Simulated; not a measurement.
What does this script print? It uses an electronic-structure code, Python API.

`plus_u.py`
```python
'''DFT+U scan for SrCrO3.'''

import dft as az
from ase import Atoms
import numpy as np


def count_gap(report):
    # lowest empty less highest filled band, counting bands; zero where they overlap
    return max(report.get('gap_by_band_count_ev') or 0.0, 0.0)

atoms = Atoms(
    ['Sr', 'Cr', 'O', 'O', 'O'],
    scaled_positions=[
        (0.5, 0.5, 0.5),
        (0.0, 0.0, 0.0),
        (0.5, 0.0, 0.0),
        (0.0, 0.5, 0.0),
        (0.0, 0.0, 0.5),
    ],
    cell=[
        (3.8932, 0.0, 0.0),
        (0.0, 3.8932, 0.0),
        (0.0, 0.0, 3.8932),
    ],
    pbc=True,
)
atoms.set_initial_magnetic_moments([0.0, 2.1, 0.0, 0.0, 0.0])
structure = az.Crystal.from_ase(atoms)

job = (
    structure.calculation()
    .functional('pbesol')
    .basis(41 * az.Ry)
    .kpoints(6, 6, 6)
    .occupations('fermi_dirac')
    .spin('collinear')
    .band_table()
)
rows = []
for u in [0.0, 2.0, 4.0, 6.0]:
    summary = job.hubbard('Cr', 'd', u_eff=u).run(threads=1, pin='off').report
    shell = summary['hubbard']['n_scf']
    rows.append((u, count_gap(summary), sum(shell) / len(shell), max(abs(m) for m in summary['site_moments_mub']), summary['n_iterations']))
for row in rows:
    print('; '.join(f'{name} = {round(v, 4) if isinstance(v, float) else v}' for name, v in zip(['U_eff eV', 'gap by band count eV', 'Cr d occupation (projector)', 'largest moment muB', 'iterations'], row)))
print('eigenvalues of the first occupation matrix at the last U, by spin:')
for channel in summary['hubbard']['n_eig'][0]:
    print('  ', ' '.join(f'{n:.3f}' for n in channel))
```

Output of `python plus_u.py`:
```text
U_eff eV = 0.0; gap by band count eV = 0.0; Cr d occupation (projector) = 4.4419; largest moment muB = 1.5922; iterations = 11
U_eff eV = 2.0; gap by band count eV = 0.0; Cr d occupation (projector) = 4.3896; largest moment muB = 1.7981; iterations = 17
U_eff eV = 4.0; gap by band count eV = 0.0; Cr d occupation (projector) = 4.3381; largest moment muB = 2.0217; iterations = 20
U_eff eV = 6.0; gap by band count eV = 0.0; Cr d occupation (projector) = 4.2846; largest moment muB = 2.2328; iterations = 16
eigenvalues of the first occupation matrix at the last U, by spin:
   0.353 0.353 0.926 0.926 0.926
   0.102 0.102 0.102 0.248 0.248
```

From U = 0 to 6 eV the largest site moment goes from 1.59 to 2.23 μB.

Reading the output:
- Other magnetic orders than the one started from may lie lower.
- The mesh is modest for a metal, so energies can be off by several to tens of meV an atom and pressures by half a GPa or more; differences at equal mesh fare better.
- A gap by band count of zero or less means overlapping bands, a metal.
- With one magnetic atom the cell can hold only ferromagnetic order.
- The structure comes from a database of computed cells and needn't be a stable or known phase.
- Levels are Kohn-Sham eigenvalues on this mesh, without spin-orbit coupling.
- Shell occupations and the effect of U depend on the projectors; a run with no .spin step is spin-unpolarised, and each U may end in a state that isn't the lowest.
- Timing: 3.5 min on 1 thread of Arm Neoverse V2, on a shared host, peak memory 0.85 GiB.
